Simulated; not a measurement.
**CsCaBr3 (Pm-3m) under several functionals**

Plane-wave DFT with scalar-relativistic PAW potentials. The same structure was relaxed (cell and atoms, symmetry kept) in separate runs at each level. Whether it is the stable form of this composition wasn't checked. No spin polarisation.

Problem. How do the levels PBE, PBEsol, r2SCAN compare?

Solution.
```tsv
level	cutoff (eV)	k mesh	V (Å³/atom)	a (Å)	gap (eV)	B0 (GPa)
PBEsol	420	4×4×4	35.841	5.638	4.41	–
r2SCAN	500	4×4×4	37.208	5.709	5.20	–
PBE	420	4×4×4	38.337	5.766	4.39	20
```

The usual order of volumes, PBEsol < PBE, holds here (35.841, 38.337 Å³/atom). As a rule PBEsol, built on the gradient expansion of slowly varying densities, lies between LDA and PBE; PBE's stronger gradient term for exchange weakens bonds. r2SCAN lies 2.9 % under PBE in volume. Each gap belongs to its own cell, so it mixes the functional's effect with that of the volume; gaps are the least found on the k mesh or on a band path.

Spin-orbit coupling is left out, which matters for the bands of heavy elements.

Symmetry holds off the tilts and polar distortions that many cubic perovskites undergo.

Timing: 10 of the runs behind this (inputs of 5 atoms) took 2.5 to 18 s of wall time each (median 2.8 s), on 1 to 2 threads of various Arm Neoverse and Intel Xeon processors. The hosts were shared, so the times are rough. The program was a development build.
